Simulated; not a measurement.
# CuPt: the cost of one run

Method: DFT, scalar-relativistic, functionals as named in each step.

2 further runs of the same task are left out: 2 that didn't finish.

**1. The structure to begin with**

Symmetry: R-3m, No. 166, trigonal system. The conventional cell has a = 2.725 Å, b = 2.725 Å, c = 12.733 Å, α = 90.00°, β = 90.00°, γ = 120.00°. Cu (site symmetry -3m) is surrounded by 6 Pt at 2.64 Å and 6 Cu at 2.72 Å. Around Pt (site symmetry -3m) lie 6 Cu at 2.64 Å and 6 Pt at 2.72 Å.

Structure file:

```
Cu Pt
1.0
     1.36230    0.78652    4.24445
    -1.36230    0.78652    4.24445
     0.00000   -1.57305    4.24445
Cu Pt
1 1
Direct
  0.00000 0.00000 0.00000
  0.50000 0.50000 0.50000
```

Atoms are numbered in the order of the input: Cu1, Pt2.

**2. LDA, LAPW**

The input, input.yaml:

```yaml
crystal:
  lattice:
    - [1.3622969706, 0.7865225227, 4.24445499]
    - [-1.3622969706, 0.7865225227, 4.24445499]
    - [0.0, -1.5730450454, 4.24445499]
  atoms:
    - { symbol: Cu, position: [0.0, 0.0, 0.0] }
    - { symbol: Pt, position: [0.5, 0.5, 0.5] }
kpoints:
  mp_grid: { grid: [17, 17, 17] }
  band_path:
    path:
      - [0.0, 0.0, 0.0]
      - [0.5, 0.5, 0.5]
      - [0.8104411507, 0.1895588493, 0.5]
      - [0.5, -0.1895588493, 0.1895588493]
      - [0.5, 0.0, 0.0]
      - [0.0, 0.0, 0.0]
      - [0.3447794247, -0.3447794247, 0.0]
      - [0.6552205753, 0.0, 0.3447794247]
      - [0.5, 0.0, 0.5]
    npoints: 5
scf:
  occupations: { method: fermi_dirac, width: 0.08 }
hamiltonian:
  xc: lda
  pseudopotentials: { kind: all_electron, lapw: { basis_error: 0.0005 } }
output:
  forces: true
  stress: true
  eigenvalues: true
```

Launch:

```
$ dft run input.yaml --threads 1 --pin off --max-ram 2048MiB --backend cpu --events-out ev --progress --plain --runs-dir out
```

Q: Estimate wall time and peak memory on 1 thread of Intel Xeon 6975P-C (Granite Rapids), shared host.

About 1.8 min, with a peak of 1.8 GiB.
